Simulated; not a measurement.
TiOs at 8 GPa (stress–strain coefficients): relaxed-ion elastic tensor

Computed with DFT PBE, scalar-relativistic, plane waves, PAW. Settings: 420 eV plane-wave cutoff, Γ-centred 14×14×14 mesh, Fermi-Dirac smearing of 0.15 eV. No spin polarisation.

The cell, relaxed at 8 GPa:
```
CELL_PARAMETERS angstrom
3.06324 0.00000 0.00000
0.00000 3.06324 0.00000
0.00000 0.00000 3.06324
ATOMIC_POSITIONS crystal
Ti 0.50000 0.50000 0.50000
Os 0.00000 0.00000 0.00000
```

In a metal, frequencies and elastic constants depend on the k mesh and the smearing, soft modes and shear constants most. Spin–orbit coupling is left out, which can shift energies with elements as heavy as these. Other phases may be more stable at this pressure.

Q: Give the relaxed-ion elastic constants (GPa, Voigt order xx yy zz yz xz xy, on the axes of the cell above).

A:
```
504.1 167.9 167.9   0.0   0.0   0.0
167.9 504.1 167.9   0.0   0.0   0.0
167.9 167.9 504.1   0.0   0.0   0.0
  0.0   0.0   0.0 130.4   0.0   0.0
  0.0   0.0   0.0   0.0 130.4   0.0
  0.0   0.0   0.0   0.0   0.0 130.4
```

Q: Is the crystal stable against homogeneous strain?

A: Yes: the least eigenvalue of the tensor is 130.4 GPa.

Q: And the moduli of a polycrystal (Hill averages)?

A: B = 280 GPa, G = 144 GPa, E = 370 GPa, ν = 0.28.

Time and hardware: the PBE elastic-constant run behind this (2 atoms in its input) took 45 s of wall time on one thread (processor not recorded). The program was a development build.
